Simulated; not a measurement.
# NbRu (C2/m) in the unnamed code: notebook

Runs on NbRu. Level: HSE06. Tasks: single point, equation of state.

All numbers are computed with the unnamed code; they aren't measurements. Logs are shortened: lines on timing, memory, paths and dates and some standing lists are left out, and cuts for length are marked.

### 1 The structure

The structure is monoclinic, space group C2/m (No. 12). The conventional cell has a = 4.658 Å, b = 3.274 Å, c = 4.237 Å, α = 90.00°, β = 90.20°, γ = 90.00°. Around Ru (site symmetry 2/m) lie 4 Nb at 2.68 Å and 4 Ru at 2.85 Å. Nb (site symmetry 2/m) has 4 Ru at 2.68 Å and 4 Nb at 2.85 Å as nearest neighbours.

The cell comes from a database or a generator and needn't be the stable form of this composition.

### 2 Single point, HSE06, 15.19 Å³/atom (volume scaled by 0.94)

File input:

```
crystal:
  lattice:
    - [2.2813906618, -1.6037049082, 0.0]
    - [2.2813906618, 1.6037049082, 0.0]
    - [-0.0141908419, 0.0, 4.1505915866]
  atoms:
    - { symbol: Ru, position: [0.5, 0.5, 0.5] }
    - { symbol: Nb, position: [0.0, 0.0, 0.0] }
hamiltonian:
  xc: hse06
  pseudopotentials: { kind: paw }
kpoints:
  mp_grid: { grid: [6, 6, 4] }
scf:
  occupations: { method: fermi_dirac, width: 0.05 }
output:
  forces: true
  stress: true
  eigenvalues: true
  write_density: true
  write_potential: true
  elf: true
  volumetric_format: npy
```

Potentials or basis: unnamed-code PAW.

The program printed:

```text
Warning: output.stress: scf.convergence.dr2_threshold = 1e-7 eV (the SCF's general default) is looser than the 2e-10 eV advised for a printed stress (1e-10 eV for each atom of the cell: 2). What an SCF threshold leaves in a stress goes as its square root, and in the free energy as the threshold itself, and one threshold admits the most on a small cell: of the crystals measured, under no hybrid functional and no lock of the moments, on runs that ended without the residual-converged pass, on stresses that held no estimate of that error, the worst erred by over 100 MPa in a component at 1e-7 eV an atom and by under 5 at 1e-10. Set scf.convergence.dr2_threshold to 2e-10 eV or tighter. The threshold is an SCF's pass mark: one that does not reach it within its budget of iterations ends unconverged, or closes short of it on a stop that the run arms, and scf.convergence.dr2_threshold's page says what that costs each kind of run
Warning: output.stress: scf.exx.energy_threshold = 1e-6 eV is looser than the 2e-8 eV advised for a stress under a hybrid functional (1e-8 eV for each atom of the cell: 2). Every SCF of the exchange loop can meet its threshold on dr2 while the loop round them stops early: no threshold on dr2 bounds what that leaves in the stress. Set scf.exx.energy_threshold to 2e-8 eV or tighter. The threshold is the loop's pass mark: a loop that does not reach it within its budget of cycles ends unconverged, and scf.exx.energy_threshold's page has the law
GPUs: using 1 of 1 available (devices: 1).
Engine: dft, x86_64-unknown-linux-gnu
Pseudopotentials: kind: paw
Pseudopotential: Ru, paw, valence charge 16, recommended cutoff 420 eV (normal), Ru.paw
Pseudopotential: Nb, paw, valence charge 13, recommended cutoff 420 eV (normal), Nb.paw
Functional definition: HSE06
  parameter a = 0.25
  parameter omega = 0.11/bohr
  exchange = pbe_x - a*pbe_x_sr(omega) + a*exact_x_sr(omega)
  correlation = pbe_c
device memory: the entry about to start is reckoned to put 0.8 GiB on a device that reports 56.0 GiB free (of which the cap on the GPU budget leaves the run 18.0 GiB)
GPU FFT provider: cuFFT
GPU libraries: cuBLAS 13.8.2, cuFFT 12.4.0, cuSOLVER 12.3.4
Crystal: 2 atoms, lattice volume = 30.371 Å³
Basis set: ecut = 420 eV, 607 PW (Γ), exchange–correlation on 40×40×60 points (8 copies of the dense FFT grid, shifted against one another)
Bands: 19, of which v1, the nominal top of the filled ones, is band 15 counted from 1 (14 counted from 0)
Symmetry: 4 space group operations
Space group: C2/m (ITA 12), of the structure as read, at distance tolerance 3.1e-5 Å
k-points: 47 of 144
Non-local potential: Ru, projectors of the file, l = 0: 3, l = 1: 2, l = 2: 2, l = 3: 1
Non-local potential: Nb, projectors of the file, l = 0: 3, l = 1: 2, l = 2: 2, l = 3: 1
PAW form: soft (Blöchl's): semilocal exchange-correlation on the pseudo side does not see the compensation charge
PAW frozen core: Ru, regenerated for the run's functional, and the local potential with it (the file was generated under x = pbe(κ = 0.804, μ = 0.2195149727645171), c = pbe(β = 0.06672455060314922))
PAW frozen core: Nb, regenerated for the run's functional, and the local potential with it (the file was generated under x = pbe(κ = 0.804, μ = 0.2195149727645171), c = pbe(β = 0.06672455060314922))
PAW one-centre angular grid: Ru, 590 points (default); XC on 64 Gauss nodes
PAW one-centre angular grid: Nb, 590 points (default); XC on 64 Gauss nodes
Initial density: superposition of atomic densities (neutral atoms: chi_scale 0, normalization atom), corrected by the library's trained network
Initial wavefunctions: pseudopotential atomic-orbital guess
GPU buffer pool allocated for 12000 grid points (all kernels)
GPU transforms: local potential and band sums: pruned to the plane-wave sphere, on 20×20×27
Functional: x = pbe(κ = 0.804, μ = 0.2195149727645171), c = pbe(β = 0.06672455060314922), warm-up for x = pbe(κ = 0.804, μ = 0.2195149727645171) + 0.25 (exact − pbe) at short range (hse, ω = 0.20786987370883472 Å⁻¹), c = pbe(β = 0.06672455060314922); HSE06 as pw.x's `hse` composes it (authors' and Libxc's form: `xc: wpbeh`)
SCF iter   1: F=—  HF=-10431.042883 eV  |F-HF|=—  |Δ(HF+E_count)|=         —  Δρ=9.06e-3  dr2=2.63e-2  ethr=1.77e-3  ⟨swp⟩=5.0  Hψ=3309  notcnv=0
preconditioner: auto → none  [metal: Δε(μ)=0.053 eV  Ē_g=5.340 eV  σ=0.050 eV  W_gap=0.26  n_scr=6 (ndim 8)  ℏωp=24.3 eV  f_vac=0.000  D(μ)=3.05/eV (n_scr^D=40)  sad-step TF]
SCF iter   2: F=—  HF=-10431.040588 eV  |F-HF|=—  |Δ(HF+E_count)|=   2.30e-3  Δρ=5.36e-3  dr2=1.52e-2  ethr=9.08e-5  ⟨swp⟩=2.2  Hψ=1737  notcnv=0
iter 3 solved again at ethr=8.06e-7 eV; its pass at ethr=5.25e-5 eV (dr2=2.34e-4 eV) is discarded
SCF iter   3: F=—  HF=-10431.038631 eV  |F-HF|=—  |Δ(HF+E_count)|=   1.96e-3  Δρ=9.33e-4  dr2=2.30e-4  ethr=8.06e-7  ⟨swp⟩=3.7  Hψ=3637  notcnv=0
SCF iter   4: F=—  HF=-10431.038604 eV  |F-HF|=—  |Δ(HF+E_count)|=   2.63e-5  Δρ=2.14e-4  dr2=1.11e-5  ethr=7.91e-7  ⟨swp⟩=2.6  Hψ=1632  notcnv=0  defer=1
[... 16 lines left out ...]
SCF iter   1: F=—  HF=-10434.837834 eV  |F-HF|=—  |Δ(HF+E_count)|=         —  Δρ=1.80e-2  dr2=2.60e-1  ethr=7.78e-4  ⟨swp⟩=2.4  Hψ=3581  notcnv=0
preconditioner: auto → none  [metal: Δε(μ)=0.026 eV  Ē_g=6.463 eV  σ=0.050 eV  W_gap=0.13  n_scr=6 (ndim 8)  ℏωp=24.3 eV  f_vac=0.000  D(μ)=2.39/eV (n_scr^D=22)]
SCF iter   2: F=—  HF=-10435.045835 eV  |F-HF|=—  |Δ(HF+E_count)|=   2.08e-1  Δρ=5.81e-2  dr2=2.36e0  ethr=7.78e-4  ⟨swp⟩=3.9  Hψ=2380  notcnv=0  recentre
SCF iter   3: F=—  HF=-10434.805058 eV  |F-HF|=—  |Δ(HF+E_count)|=   2.41e-1  Δρ=8.35e-3  dr2=4.54e-2  ethr=7.78e-4  ⟨swp⟩=3.7  Hψ=2305  notcnv=0
SCF iter   4: F=—  HF=-10434.796594 eV  |F-HF|=—  |Δ(HF+E_count)|=   8.46e-3  Δρ=1.47e-3  dr2=2.56e-3  ethr=1.44e-4  ⟨swp⟩=3.1  Hψ=2125  notcnv=0
SCF iter   5: F=—  HF=-10434.808520 eV  |F-HF|=—  |Δ(HF+E_count)|=   1.19e-2  Δρ=2.80e-3  dr2=1.30e-3  ethr=1.85e-6  ⟨swp⟩=4.1  Hψ=2747  notcnv=0
SCF iter   6: F=—  HF=-10434.808094 eV  |F-HF|=—  |Δ(HF+E_count)|=   4.26e-4  Δρ=9.04e-4  dr2=2.82e-4  ethr=1.85e-6  ⟨swp⟩=3.0  Hψ=1929  notcnv=0
SCF iter   7: F=—  HF=-10434.808959 eV  |F-HF|=—  |Δ(HF+E_count)|=   8.65e-4  Δρ=8.14e-4  dr2=1.22e-4  ethr=2.89e-7  ⟨swp⟩=4.0  Hψ=2229  notcnv=0
SCF iter   8: F=—  HF=-10434.808923 eV  |F-HF|=—  |Δ(HF+E_count)|=   3.60e-5  Δρ=9.07e-5  dr2=2.71e-5  ethr=2.89e-7  ⟨swp⟩=3.0  Hψ=1893  notcnv=0
SCF iter   9: F=—  HF=-10434.809018 eV  |F-HF|=—  |Δ(HF+E_count)|=   9.52e-5  Δρ=3.27e-4  dr2=2.13e-5  ethr=2.00e-9  ⟨swp⟩=4.8  Hψ=3114  notcnv=0
SCF iter  10: F=-10434.809030 eV  HF=-10434.809031 eV  |F-HF|=1.42e-6  |Δ(HF+E_count)|=   1.27e-5  Δρ=1.53e-4  dr2=6.68e-6  ethr=2.00e-9  ⟨swp⟩=4.1  Hψ=2442  notcnv=0
SCF 2 stopped early in 10 iterations: F = -10434.809030 eV  dr2 = 6.68e-6
hybrid outer 1: dexx = +1.679e-2 eV, tail = 3.92e-5 eV
GPU FFT provider: cuFFT
GPU libraries: cuBLAS 13.8.2, cuFFT 12.4.0, cuSOLVER 12.3.4
GPU buffer pool allocated for 12000 grid points (all kernels)
GPU transforms: local potential and band sums: pruned to the plane-wave sphere, on 20×20×27
Exchange kernel: α = 0.2500, screened, ω = 0.2079 Å⁻¹, Wigner–Seitz truncation, v(0) = 1037.7910 eV·Å³, q-mesh 6×6×4, nearest image of the exchange supercell L = 16.60 Å, pair-density grid 15×15×20, without the augmentation charges, whose exchange is taken in its separable form by FFT convolution over the k-point mesh (sized by the pseudopotential files, 18×18×30 at the most), smooth part of the exact exchange by density-matrix convolution in up to 1.94 GiB of GPU memory as planned if the GPU has room (build and FFT work areas not counted)
Frozen-core exchange: fock
SCF iter   1: F=—  HF=-10434.808958 eV  |F-HF|=—  |Δ(HF+E_count)|=         —  Δρ=1.21e-4  dr2=2.54e-6  ethr=6.75e-7  ⟨swp⟩=3.3  Hψ=1951  notcnv=0
preconditioner: auto → none  [metal: Δε(μ)=0.010 eV  Ē_g=6.360 eV  σ=0.050 eV  W_gap=0.05  n_scr=6 (ndim 8)  ℏωp=24.3 eV  f_vac=0.000  D(μ)=2.34/eV (n_scr^D=22)]
SCF iter   2: F=—  HF=-10434.808960 eV  |F-HF|=—  |Δ(HF+E_count)|=   1.77e-6  Δρ=9.35e-5  dr2=5.69e-6  ethr=7.20e-9  ⟨swp⟩=3.4  Hψ=1970  notcnv=0
SCF iter   3: F=—  HF=-10434.808961 eV  |F-HF|=—  |Δ(HF+E_count)|=   1.32e-6  Δρ=1.10e-4  dr2=7.46e-6  ethr=7.20e-9  ⟨swp⟩=3.2  Hψ=1916  notcnv=0
SCF iter   4: F=—  HF=-10434.808961 eV  |F-HF|=—  |Δ(HF+E_count)|=   3.91e-7  Δρ=7.39e-5  dr2=8.28e-7  ethr=7.20e-9  ⟨swp⟩=3.0  Hψ=1708  notcnv=0
SCF iter   5: F=—  HF=-10434.808961 eV  |F-HF|=—  |Δ(HF+E_count)|=   1.51e-7  Δρ=2.04e-5  dr2=7.08e-8  ethr=1.89e-9  ⟨swp⟩=3.2  Hψ=2085  notcnv=0
SCF iter   6: F=-10434.808961 eV  HF=-10434.808961 eV  |F-HF|=2.00e-9  |Δ(HF+E_count)|=   1.94e-8  Δρ=6.60e-6  dr2=5.02e-9  ethr=1.87e-10  ⟨swp⟩=3.4  Hψ=2008  notcnv=0  defer=1
SCF 3 converged in 6 iterations: F = -10434.808961 eV  dr2 = 5.02e-9
  Residual-converged pass: ⟨swp⟩=3.0  Hψ=1983  notcnv=0  max |occ|·‖R‖ = 2.4e-6 eV (tolerance 2.4e-6 eV)  dr2=5.02e-9  dr2_onsite=2.43e-10  max |Δocc| = 3.3e-11
hybrid outer 2: dexx = +8.426e-6 eV, tail = 4.05e-8 eV, Δε = 5.68e-3 eV (about 2.76e-4 eV left of the loop's levels)
hybrid SCF converged: 2 outer / 16 inner (+7 warm-up), last move |dexx| = 8.43e-6 eV, tail = 4.05e-8 eV
Stability not checked: this state was not tested for a lower state beside it, because the functional holds exact exchange (a hybrid, or Hartree-Fock), whose exchange loop this test does not read (fock_operator; see scf.lower_state_search)
Free energy (F): -10434.808961 eV
Frozen-core exchange: fock
Harris-Foulkes:  -10434.808961 eV  (|F-HF|=2.00e-9)
Internal energy: -10434.790772 eV  (E = F + TS)
E sigma→0 (E₀):  -10434.799866 eV
Entropy (-TS):   -0.018190 eV (-9.095 meV/atom)
Fermi energy:    21.382987 eV
--- Per-component energies (eV) ---
  E_band       = -173.833346
  E_kinetic    = 912.737629
  E_local      = -2005.665691  (includes V_loc(G=0)·N_el)
  E_nonlocal   = 459.265707
  E_hartree    = 650.510183
  E_xc         = -294.614479
  E_vxc        = -360.864016  (∫ρ·V_xc dr)
  E_exx        = -91.062013  (= α·E_x^exact, valence–valence)
  E_paw        = -6519.132912  (= ΣΔE_a)
  E_vpaw       = -298.203595  (= ΣTr[D̂ρ^β])
  E_aug_tail   = -0.000159  (compensation charges beyond the density's cutoff)
  E_ewald      = -3545.921089
  E_core_change = -0.907948  (= ΣΔE_core)
  E_smearing   = -0.018190  (= −TS)
  E_closure    = 0.000001  (closes the sum)
  Σ components = -10434.808961   (vs F -10434.808961, Δ=1.82e-12)
--- Forces (eV/Å), atoms counted from 1 ---
  atom   1  Ru    -0.00000000     0.00000000     0.00000000
  atom   2  Nb     0.00000000     0.00000000     0.00000000
  max |Σ_I F_I| component: 1.26e-29 eV/Å
--- Stress (GPa, compression-positive) ---
        7.106560       0.000000       0.293894
        0.000000       6.697664      -0.000000
        0.293893      -0.000000       3.996039
  P = ⅓ Tr σ = 5.9334 GPa (59.334 kbar)
--- Band table (eV; the first three rows and the last of 47) ---
  k-point 0: bands = ["-55.8232", "-37.6250", "-24.5504", "-24.2807", "-24.0172", "-12.3143", "-11.6404", "-11.4052", "13.0623", "14.9294", "16.7738", "17.9108", "19.0347", "20.5467", "21.0122", "22.5261", "24.2795", "25.0584", "25.3233"]
  k-point 1: bands = ["-55.8229", "-37.6301", "-24.5237", "-24.2791", "-24.0169", "-12.3852", "-11.6545", "-11.4041", "13.9131", "15.3456", "17.0553", "18.6493", "19.3143", "20.0364", "20.9064", "21.0189", "23.0481", "24.4839", "25.0939"]
  k-point 2: bands = ["-55.8226", "-37.6351", "-24.4969", "-24.2776", "-24.0163", "-12.4555", "-11.6688", "-11.4030", "15.2743", "15.7655", "17.4586", "19.0276", "19.4154", "19.7901", "20.2238", "20.8027", "21.2960", "23.6999", "23.9939"]
  k-point 46: bands = ["-55.7372", "-37.3215", "-24.5963", "-24.5128", "-24.4091", "-12.9911", "-12.2914", "-12.1197", "16.1585", "16.8871", "16.9576", "17.7588", "18.5548", "19.9581", "21.3280", "23.0728", "23.5058", "27.8536", "29.9565"]
```

Wall time 18 s (1 × NVIDIA H100 80GB HBM3 with 2 threads of AMD EPYC 7R13 (Zen 3), shared host); peak memory 2 GiB.

Results:

- Free energy: -10434.8090 eV
- Pressure: 5.9 GPa
- Band gap on the k mesh: none (metal or under the smearing width)

Caveat: the k mesh is coarse (spacing up to 0.40 Å⁻¹), so the values aren't converged, least of all with exact exchange; the PAW data sets come from PBE, with cores solved anew for the run's functional, which leaves a small shift of forces and pressure; the thresholds are loose for stress.

### 3 Single point, HSE06, 15.51 Å³/atom (volume scaled by 0.96)

File input:

```
crystal:
  lattice:
    - [2.2974573226, -1.6149989769, 0.0]
    - [2.2974573226, 1.6149989769, 0.0]
    - [-0.0142907807, 0.0, 4.1798220679]
  atoms:
    - { symbol: Ru, position: [0.5, 0.5, 0.5] }
    - { symbol: Nb, position: [0.0, 0.0, 0.0] }
hamiltonian:
  xc: hse06
  pseudopotentials: { kind: paw }
kpoints:
  mp_grid: { grid: [6, 6, 4] }
scf:
  occupations: { method: fermi_dirac, width: 0.05 }
output:
  forces: true
  stress: true
  eigenvalues: true
```

Potentials or basis: unnamed-code PAW.

Run time: 25 s. Hardware: 1 × NVIDIA H100 80GB HBM3 with 2 threads of AMD EPYC 7R13 (Zen 3), shared host; peak memory 2.1 GiB.

It converged, with:

```yaml
Free_energy: -10434.8214 eV
Pressure: 0.3 GPa
Band_gap_on_the_k_mesh: none (metal or under the smearing width)
```

Caveat: the k mesh is coarse (spacing up to 0.40 Å⁻¹), so the values aren't converged, least of all with exact exchange; the PAW data sets come from PBE, with cores solved anew for the run's functional, which leaves a small shift of forces and pressure; the thresholds are loose for stress.

### 4 Single point, HSE06, 15.83 Å³/atom (volume scaled by 0.98)

Changes to input since step 3:

```diff
@@ -2,5 +2,5 @@
   lattice:
-    - [2.2974573226, -1.6149989769, 0.0]
-    - [2.2974573226, 1.6149989769, 0.0]
-    - [-0.0142907807, 0.0, 4.1798220679]
+    - [2.3133023565, -1.6261372528, 0.0]
+    - [2.3133023565, 1.6261372528, 0.0]
+    - [-0.0143893409, 0.0, 4.2086493379]
   atoms:
```

It took 26 s on 1 × NVIDIA H100 80GB HBM3 with 2 threads of AMD EPYC 7R13 (Zen 3), shared host; peak memory 2.1 GiB.

It converged, with:

```
Free energy            : -10434.8122 eV
Pressure               : -4.8 GPa
Band gap on the k mesh : none (metal or under the smearing width)
```

Caveat: the k mesh is coarse (spacing up to 0.39 Å⁻¹), so the values aren't converged, least of all with exact exchange; the PAW data sets come from PBE, with cores solved anew for the run's functional, which leaves a small shift of forces and pressure; the thresholds are loose for stress.

### 5 Single point, HSE06, 16.15 Å³/atom

Changes to input since step 4:

```diff
@@ -2,5 +2,5 @@
   lattice:
-    - [2.3133023565, -1.6261372528, 0.0]
-    - [2.3133023565, 1.6261372528, 0.0]
-    - [-0.0143893409, 0.0, 4.2086493379]
+    - [2.328933252, -1.637125, 0.0]
+    - [2.328933252, 1.637125, 0.0]
+    - [-0.0144865691, 0.0, 4.2370870204]
   atoms:
@@ -19 +19,5 @@
   eigenvalues: true
+  write_density: true
+  write_potential: true
+  elf: true
+  volumetric_format: npy
```

Wall time 18 s (1 × NVIDIA H100 80GB HBM3 with 2 threads of AMD EPYC 7R13 (Zen 3), shared host); peak memory 2.1 GiB.

It converged, with:

* Free energy: -10434.7838 eV
* Pressure: -9.3 GPa
* Band gap on the k mesh: none (metal or under the smearing width)

Caveat: the k mesh is coarse (spacing up to 0.39 Å⁻¹), so the values aren't converged, least of all with exact exchange; the PAW data sets come from PBE, with cores solved anew for the run's functional, which leaves a small shift of forces and pressure; the thresholds are loose for stress.

### 6 Single point, HSE06, 16.48 Å³/atom (volume scaled by 1.02)

File input:

```
crystal:
  lattice:
    - [2.3443571005, -1.6479672034, 0.0]
    - [2.3443571005, 1.6479672034, 0.0]
    - [-0.0145825094, 0.0, 4.2651480171]
  atoms:
    - { symbol: Ru, position: [0.5, 0.5, 0.5] }
    - { symbol: Nb, position: [0.0, 0.0, 0.0] }
hamiltonian:
  xc: hse06
  pseudopotentials: { kind: paw }
kpoints:
  mp_grid: { grid: [6, 6, 4] }
scf:
  occupations: { method: fermi_dirac, width: 0.05 }
output:
  forces: true
  stress: true
  eigenvalues: true
```

Potentials or basis: unnamed-code PAW.

It took 14 s on 1 × NVIDIA H100 80GB HBM3 with 2 threads of AMD EPYC 7R13 (Zen 3), shared host; peak memory 2.1 GiB.

It converged, with:

| Item | Value |
| --- | --- |
| Free energy | -10434.7379 eV |
| Pressure | -13.4 GPa |
| Band gap on the k mesh | none (metal or under the smearing width) |

Caveat: the k mesh is coarse (spacing up to 0.39 Å⁻¹), so the values aren't converged, least of all with exact exchange; the PAW data sets come from PBE, with cores solved anew for the run's functional, which leaves a small shift of forces and pressure; the thresholds are loose for stress.

### 7 Single point, HSE06, 16.80 Å³/atom (volume scaled by 1.04)

Changes to input since step 6:

```diff
@@ -2,5 +2,5 @@
   lattice:
-    - [2.3443571005, -1.6479672034, 0.0]
-    - [2.3443571005, 1.6479672034, 0.0]
-    - [-0.0145825094, 0.0, 4.2651480171]
+    - [2.3595806251, -1.658668589, 0.0]
+    - [2.3595806251, 1.658668589, 0.0]
+    - [-0.0146772037, 0.0, 4.2928445595]
   atoms:
```

It took 15 s on 1 × NVIDIA H100 80GB HBM3 with 2 threads of AMD EPYC 7R13 (Zen 3), shared host; peak memory 2.2 GiB.

It converged, with:

* Free energy: -10434.6766 eV
* Pressure: -17.0 GPa
* Band gap on the k mesh: none (metal or under the smearing width)

Caveat: the k mesh is coarse (spacing up to 0.39 Å⁻¹), so the values aren't converged, least of all with exact exchange; the PAW data sets come from PBE, with cores solved anew for the run's functional, which leaves a small shift of forces and pressure; the thresholds are loose for stress.

### 8 Single point, HSE06, 17.12 Å³/atom (volume scaled by 1.06)

Changes to input since step 7:

```diff
@@ -2,5 +2,5 @@
   lattice:
-    - [2.3595806251, -1.658668589, 0.0]
-    - [2.3595806251, 1.658668589, 0.0]
-    - [-0.0146772037, 0.0, 4.2928445595]
+    - [2.3746102063, -1.6692336419, 0.0]
+    - [2.3746102063, 1.6692336419, 0.0]
+    - [-0.0147706916, 0.0, 4.3201882557]
   atoms:
@@ -19 +19,5 @@
   eigenvalues: true
+  write_density: true
+  write_potential: true
+  elf: true
+  volumetric_format: npy
```

Wall time 15 s (1 × NVIDIA H100 80GB HBM3 with 2 threads of AMD EPYC 7R13 (Zen 3), shared host); peak memory 2.2 GiB.

The run converged. Its results:

```
Free energy            : -10434.6014 eV
Pressure               : -20.3 GPa
Band gap on the k mesh : none (metal or under the smearing width)
```

Caveat: the k mesh is coarse (spacing up to 0.38 Å⁻¹), so the values aren't converged, least of all with exact exchange; the PAW data sets come from PBE, with cores solved anew for the run's functional, which leaves a small shift of forces and pressure; the thresholds are loose for stress.

### 9 Equation of state, HSE06

Potentials or basis: unnamed-code PAW.

No new run: the results of the series are fitted here.

Results:

* Equilibrium volume: 15.53 Å³/atom
* Bulk modulus at fixed shape and positions: 255 GPa
* Pressure derivative of the bulk modulus: 4.3

Energy against volume, from the lowest point:
| volume (Å³/atom) | energy (meV/atom) |
| --- | --- |
| 15.186 | 6.20 |
| 15.509 | 0.00 |
| 15.832 | 4.58 |
| 16.155 | 18.80 |
| 16.478 | 41.71 |
| 16.801 | 72.38 |
| 17.124 | 110.00 |

Caveat: the k mesh is coarse (spacing up to 0.39 Å⁻¹), so the values aren't converged, least of all with exact exchange; the cell was scaled at fixed shape and fractional positions, which overstates the stiffness of a crystal with free parameters, most of all of layers and chains; the PAW data sets were made with another functional, which shifts forces and pressure a little.
